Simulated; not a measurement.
# HfSiO4 (I4_1/amd): Zr in place of Hf

Aim: put Zr in place of Hf into a supercell of HfSiO4 (I4_1/amd) with 36 atoms, relax the atoms and find what it costs and how the neighbours respond.

All numbers below are computed with an electronic-structure code (DFT PBEsol, scalar-relativistic, plane waves, PAW).

3 further runs of the same task are left out: 3 set aside as unsound or not needed.

### 1 The starting structure

The cell holds 36 atoms (Hf5O24Si6Zr): a = 6.582 Å, b = 6.582 Å, c = 10.087 Å, α = 109.04°, β = 109.04°, γ = 90.00°.

The coordinates of this cell stand in the input of its own run.

The host was relaxed before at PBEsol: a = 6.582 Å, b = 6.582 Å, c = 5.966 Å, α = 90.00°, β = 90.00°, γ = 90.00° (conventional cell), 10.770 Å³/atom.

Places, in fractions of the supercell: Zr in place of Hf at (0.000, 0.000, 0.000). The start keeps the symmetry of the ideal site.

Earlier runs gave the host's free energy in this supercell, -110832.722 eV, its gap, 5.37 eV.

### 2 Charge 0, atoms relaxed

Contents of input.yaml:

```yaml
crystal:
  lattice:
    - [0.0, 6.5820233878, 0.0]
    - [6.5820233878, 0.0, 0.0]
    - [-3.2910116939, -3.2910116939, -8.9492009201]
  atoms:
    - { symbol: Zr, position: [0.0, 0.0, 0.0] }
    - { symbol: Hf, position: [0.6666666667, 0.6666666667, 0.3333333333] }
    - { symbol: Hf, position: [0.3333333333, 0.3333333333, 0.6666666667] }
    - { symbol: Hf, position: [0.75, 0.25, 0.5] }
    - { symbol: Hf, position: [0.4166666667, 0.9166666667, 0.8333333333] }
    - { symbol: Hf, position: [0.0833333333, 0.5833333333, 0.1666666667] }
    - { symbol: Si, position: [0.25, 0.75, 0.5] }
    - { symbol: Si, position: [0.9166666667, 0.4166666667, 0.8333333333] }
    - { symbol: Si, position: [0.5833333333, 0.0833333333, 0.1666666667] }
    - { symbol: Si, position: [0.1666666667, 0.1666666667, 0.3333333333] }
    - { symbol: Si, position: [0.8333333333, 0.8333333333, 0.6666666667] }
    - { symbol: Si, position: [0.5, 0.5, 1.0] }
    - { symbol: O, position: [0.7091666738, 0.8939583177, 0.7879166354] }
    - { symbol: O, position: [0.3758333405, 0.5606249843, 0.1212499687] }
    - { symbol: O, position: [0.0425000072, 0.227291651, 0.454583302] }
    - { symbol: O, position: [0.3106249843, 0.9954166282, 0.6212499687] }
    - { symbol: O, position: [0.977291651, 0.6620832949, 0.954583302] }
    - { symbol: O, position: [0.6439583177, 0.3287499615, 0.2879166354] }
    - { symbol: O, position: [0.3106249843, 0.6258333405, 0.6212499687] }
    - { symbol: O, position: [0.977291651, 0.2925000072, 0.954583302] }
    - { symbol: O, position: [0.6439583177, 0.9591666738, 0.2879166354] }
    - { symbol: O, position: [0.4120832949, 0.227291651, 0.454583302] }
    - { symbol: O, position: [0.0787499615, 0.8939583177, 0.7879166354] }
    - { symbol: O, position: [0.7454166282, 0.5606249843, 0.1212499687] }
    - { symbol: O, position: [0.772708349, 0.5879167051, 0.545416698] }
    - { symbol: O, position: [0.4393750157, 0.2545833718, 0.8787500313] }
    - { symbol: O, position: [0.1060416823, 0.9212500385, 0.2120833646] }
    - { symbol: O, position: [0.3741666595, 0.6893750157, 0.3787500313] }
    - { symbol: O, position: [0.0408333262, 0.3560416823, 0.7120833646] }
    - { symbol: O, position: [0.7074999928, 0.022708349, 0.045416698] }
    - { symbol: O, position: [0.0045833718, 0.6893750157, 0.3787500313] }
    - { symbol: O, position: [0.6712500385, 0.3560416823, 0.7120833646] }
    - { symbol: O, position: [0.3379167051, 0.022708349, 0.045416698] }
    - { symbol: O, position: [0.1060416823, 0.2908333262, 0.2120833646] }
    - { symbol: O, position: [0.772708349, 0.9574999928, 0.545416698] }
    - { symbol: O, position: [0.4393750157, 0.6241666595, 0.8787500313] }
  host:
    lattice:
      - [-3.2910116939, 3.2910116939, 2.9830669734]
      - [3.2910116939, -3.2910116939, 2.9830669734]
      - [3.2910116939, 3.2910116939, -2.9830669734]
    atoms:
      - { symbol: Hf, position: [0.0, 0.0, 0.0] }
      - { symbol: Hf, position: [0.75, 0.25, 0.5] }
      - { symbol: Si, position: [0.25, 0.75, 0.5] }
      - { symbol: Si, position: [0.5, 0.5, 0.0] }
      - { symbol: O, position: [0.1333334031, 0.318125047, 0.8152083561] }
      - { symbol: O, position: [0.068125047, 0.7529166908, 0.6847916439] }
      - { symbol: O, position: [0.068125047, 0.3833334031, 0.3152083561] }
      - { symbol: O, position: [0.5029166908, 0.318125047, 0.1847916439] }
      - { symbol: O, position: [0.681874953, 0.4970833092, 0.8152083561] }
      - { symbol: O, position: [0.6166665969, 0.931874953, 0.6847916439] }
      - { symbol: O, position: [0.2470833092, 0.931874953, 0.3152083561] }
      - { symbol: O, position: [0.681874953, 0.8666665969, 0.1847916439] }
basis:
  ecutwfc: 420
  xc_grid: 2
kpoints:
  mp_grid: { grid: [2, 2, 2], shift: [0.0, 0.0, 0.0] }
hamiltonian:
  xc: pbesol
scf:
  occupations: { method: gaussian, width: 0.02 }
output:
  forces: true
  stress: false
  eigenvalues: true
  charged_corrections: { defect_position: [0.0, 0.0, 0.0] }
  write_density: true
  write_potential: true
  elf: true
  volumetric_format: npy
relax:
  adjacent_minimum: "off"
  f_tol: 0.03
  max_steps: 40
```

Launch:

```sh
$ dft run input.yaml --threads 8 --pin off --max-ram 16384MiB --backend cpu --events-out ev --progress --plain --runs-dir out
```

Log (excerpt; [...] marks lines left out):

```text
Warning: RAYON_NUM_THREADS=8 ignored (pool sized by the plan → 8); use --threads N
[...]
Pseudopotentials: kind: paw
Pseudopotential: Zr, paw, valence charge 12, recommended cutoff 420 eV (normal), Zr.paw
Pseudopotential: Hf, paw, valence charge 26, recommended cutoff 420 eV (normal), Hf.paw
Pseudopotential: Si, paw, valence charge 4, recommended cutoff 420 eV (normal), Si.paw
Pseudopotential: O, paw, valence charge 6, recommended cutoff 420 eV (normal), O.paw
Functional definition: PBEsol
[...]
Crystal: 36 atoms, lattice volume = 387.707 Å³
Basis set: ecut = 420 eV, 7565 PW (Γ), exchange–correlation on 90×90×144 points (8 copies of the dense FFT grid, shifted against one another)
Bands: 191, of which v1, the nominal top of the filled ones, is band 155 counted from 1 (154 counted from 0)
Symmetry: 8 space group operations
Space group: I-4m2 (ITA 119), of the structure as read, at distance tolerance 7.3e-5 Å
k-points: 4 of 8
[...]
SCF iter   1: F=—  HF=-99363.431682 eV  |F-HF|=—  |Δ(HF+E_count)|=         —  Δρ=1.67e-2  dr2=8.89e-1  ethr=1.77e-3  ⟨swp⟩=6.2  Hψ=2935  notcnv=0  defer=41
[...]
relax step   1: F+E_penalty+E_count = -99363.19341297 eV  Δ(F+E_penalty+E_count) = +0.000e0 eV  max|allowed force component| = 1.793e-1 eV/Å  Δτ_max = 0.0000 Å  (6 SCF iters, dr2 threshold 2.25e-5 eV, accepted)
[...]
relax step   2: F+E_penalty+E_count = -99363.19737297 eV  Δ(F+E_penalty+E_count) = -3.960e-3 eV  max|allowed force component| = 4.945e-2 eV/Å  Δτ_max = 0.0092 Å  (5 SCF iters, dr2 threshold 2.01e-6 eV, accepted)
[...]
relax step   3: F+E_penalty+E_count = -99363.19812905 eV  Δ(F+E_penalty+E_count) = -7.561e-4 eV  max|allowed force component| = 2.537e-2 eV/Å  Δτ_max = 0.0019 Å  (5 SCF iters, accepted)
SCF converged after 5 iterations
Free energy (F): -99363.198129 eV
[...]
E sigma→0 (E₀):  -99363.198129 eV
Fermi energy:    12.008669 eV
[...]
--- Forces (eV/Å), atoms counted from 1 ---
  atom   1  Zr    -0.00000000    -0.00000000     0.00000000
  atom   2  Hf    -0.00000000     0.00000000     0.00205597
  atom   3  Hf    -0.00000000     0.00000000    -0.00205597
  atom   4  Hf     0.00000000    -0.00000000     0.00000000
  atom   5  Hf     0.00000000    -0.00000000    -0.01054180
  atom   6  Hf     0.00000000    -0.00000000     0.01054180
  atom   7  Si    -0.00000000     0.00000000     0.00000000
  atom   8  Si    -0.00000000     0.00000000     0.01435599
[...]
--- Band table (eV) ---
```

### 3 The output, continued: Zr_Hf, charge +0, atoms relaxed at the host's cell

The log, continued (excerpt; [...] marks lines left out):

```text
[...]
--- Relaxed structure (3 steps of the walk, 3 accepted, 0 SCFs on fresh bases) ---
  F+E_penalty+E_count = -99363.19812905 eV   max|allowed force component| = 2.537e-2 eV/Å
  atoms:
    - { symbol: Zr, position: [1.675438268143406e-22, 1.5974198143652751e-21, 7.656052709889944e-21] }
    - { symbol: Hf, position: [0.6666233691689701, 0.6666233691689701, 0.33324673833794] }
    - { symbol: Hf, position: [0.33337663083103003, 0.33337663083103003, 0.6667532616620601] }
    - { symbol: Hf, position: [0.7500000000000001, 0.25, 0.5] }
    - { symbol: Hf, position: [0.41657110409009446, 0.9165711040900946, 0.8331422081801889] }
    - { symbol: Hf, position: [0.08342889590990551, 0.5834288959099057, 0.16685779181981106] }
    - { symbol: Si, position: [0.25, 0.7500000000000001, 0.5] }
    - { symbol: Si, position: [0.9165708109547688, 0.4165708109547688, 0.8331416219095376] }
[...]
    - { symbol: O, position: [0.4394194171364689, 0.25455861841844984, 0.8788388342729379] }
    - { symbol: O, position: [0.10658711597735056, 0.9212631077749515, 0.21317423195470112] }
    - { symbol: O, position: [0.3743399933260444, 0.6894393384015847, 0.3788786768031691] }
    - { symbol: O, position: [0.04092773254951593, 0.3560518287934624, 0.7121036575869248] }
    - { symbol: O, position: [0.7068947779247061, 0.022706381621471657, 0.04541276324294331] }
    - { symbol: O, position: [0.004538683477124689, 0.6894393384015847, 0.3788786768031691] }
    - { symbol: O, position: [0.671175925037409, 0.3560518287934624, 0.7121036575869248] }
    - { symbol: O, position: [0.3385179853182374, 0.022706381621471657, 0.04541276324294331] }
    - { symbol: O, position: [0.10658711597735056, 0.2919111241797496, 0.21317423195470112] }
    - { symbol: O, position: [0.7725587060175936, 0.9574444395791407, 0.5451174120351872] }
    - { symbol: O, position: [0.4394194171364689, 0.6242802158544881, 0.8788388342729379] }
```

It took 11 s on 8 threads of Arm Neoverse V2, shared host; peak memory 1.6 GiB.

The steps of the relaxation:

```tsv
step	energy from step 1 (eV/cell)	largest force component (eV/Å)
1	0.0000	0.1793
2	-0.0040	0.0494
3	-0.0047	0.0254
```

Step 1 is the start.

The largest move, 0.01 Å, is shared by several atoms, O27 among them.

Result: free energy -99363.198 eV, gap on the mesh 4.81 eV.

Density in a lattice plane of the grid's cell (edges 6.58 and 10.09 Å, at 0.000 of the third edge), which holds Zr and O.

Ten even steps from ' ' (0.03 e/Å³) to '@' (10.11 e/Å³):
```
--..                        ..--
            ..==::              
          ..**@@--              
  ....    ..--::      ....      
                                
                                
        ::++==                  
        ==**::          ..::..  
        ..            ..++==..  
                      ..::..    
                                
                                
                    ..::        
                  ..++==..      
  ..--..          ..--..        
  ....                          
                                
          ..::..      ....      
----..  ..**++..    ::**++..  ..
::==..  ::==::      ::==::  ..==
```
Columns run along the first of these edges and rows up along the second, over one cell in 16 and 20 even steps from the bottom left corner. Atoms in the plane (fractional): Zr at (0.00, 0.00), O at (0.31, 0.62), O at (0.71, 0.05), O at (0.34, 0.05).

ELF in the same plane.

Values, 12 rows by 8 columns:
```
0.61 0.13 0.11 0.27 0.47 0.13 0.12 0.36
0.55 0.82 0.13 0.80 0.60 0.49 0.82 0.20
0.64 0.61 0.06 0.14 0.06 0.61 0.63 0.16
0.06 0.05 0.82 0.81 0.29 0.04 0.28 0.46
0.06 0.39 0.76 0.80 0.09 0.39 0.76 0.81
0.01 0.05 0.30 0.06 0.01 0.58 0.81 0.58
0.06 0.05 0.04 0.07 0.03 0.09 0.12 0.03
0.06 0.48 0.29 0.03 0.30 0.81 0.82 0.05
0.64 0.81 0.63 0.02 0.63 0.80 0.63 0.02
0.55 0.67 0.09 0.25 0.22 0.23 0.29 0.05
0.61 0.35 0.72 0.75 0.49 0.78 0.76 0.27
0.00 0.59 0.82 0.81 0.13 0.82 0.81 0.59
```
Columns run along the first of these edges and rows up along the second, over one cell in 8 and 12 even steps from the bottom left corner. Atoms in the plane (fractional): Zr at (0.00, 0.00), O at (0.31, 0.62), O at (0.71, 0.05), O at (0.34, 0.05).

Both are smooth fields of the valence electrons: close to the nuclei they are not physical.

The highest ELF values outside the cores: 0.86 in the shell around O, 0.6 Å from O; 0.85 beside O, off the lines to its neighbours, 0.6 Å from O; 0.85 on the O–Si line, 0.7 Å from O.

### 4 The neighbours

| state | neighbours of the first change (round the atom where it ends) | largest move from the ideal sites (Å) | cell moment (μB) | gap on the mesh (eV) |
| --- | --- | --- | --- | --- |
| ideal sites | 4 O at 2.11, 4 O at 2.25 Å |  | 0.00 |  |
| charge 0 | 4 O at 2.12, 4 O at 2.26 Å | 0.01 | 0.00 | 4.81 |

### 5 Summary of results

```
                 quantity    value
formation energy, neutral  0.13 eV
    largest move, neutral   0.01 Å
```

In words: With atoms taken from and given to the elements' standard states, the neutral defect costs 0.13 eV; that is one limit of the chemical potentials, and it holds no correction for gases. In the neutral cell the nearest neighbours hardly move on average. A cell of 36 atoms is small: the defect feels its images, and no test of size was made. Spin–orbit coupling is left out.
